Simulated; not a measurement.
Runs of the program on Ta. It takes space group Im-3m (No. 229, cubic). Conventional cell: a = 3.303 Å, b = 3.303 Å, c = 3.303 Å, α = 90.00°, β = 90.00°, γ = 90.00°. Ta (site symmetry m-3m) is surrounded by 8 Ta at 2.86 Å.

```tsv
task	level	cell	k mesh	gap on the mesh (eV)	pressure (GPa)	relaxed volume (Å³/atom)
phonons	LDA	as given	8 × 8 × 8	none	-	-
relaxation of cell and atoms	BLYP+D4	relaxed	11 × 11 × 11	none	0.0	(a)
relaxation of cell and atoms	PBEsol+D4	relaxed	11 × 11 × 11	none	0.0	17.49
relaxation of cell and atoms	RPBE+D3(BJ)	relaxed	11 × 11 × 11	none	0.0	15.15
relaxation of cell and atoms	RPBE+D4	relaxed	11 × 11 × 11	none	0.0	18.15
```

Alike in all rows: potentials or basis built-in PAW; no spin polarisation; cutoff (eV) 420; smearing fermi-dirac 0.05 eV.

Q: Fill in the values left out.

A: (a) 18.33.

Caveats: the PAW data sets come from PBE, with cores solved anew for the run's functional, which leaves a small shift of forces and pressure; the plane-wave basis is chosen anew once the cell has moved, so the energies of steps on either side of that aren't comparable (some runs); pairwise dispersion overbinds metals, which lowers pressure and volume (some runs); the volume moved by over 15 % (some runs); the volume moved by -16 % from the deposited cell, more than functionals usually miss (some runs).

A k mesh can miss the band edges, and the runs leave out spin-orbit coupling on Ta.

A gap of «none» marks a metal or a gap under the smearing width.

Runs at the PBE level aren't shown here.

Wall time of the runs: LDA phonon run, 1.4 s; RPBE+D4 cell relaxation, 2.9 s; PBEsol+D4 cell relaxation, 3.7 s; RPBE+D3(BJ) cell relaxation, 3.9 s; BLYP+D4 cell relaxation, 4.3 s. They ran on 2 threads of Intel Xeon at 2.7 GHz. Launch command: `dft run input.yaml --threads 2 --pin off --max-ram 5632MiB --backend cpu --events-out ev --progress --plain --runs-dir out`. Each time covers all that its run computed. The hosts were shared, and the program was a development build.
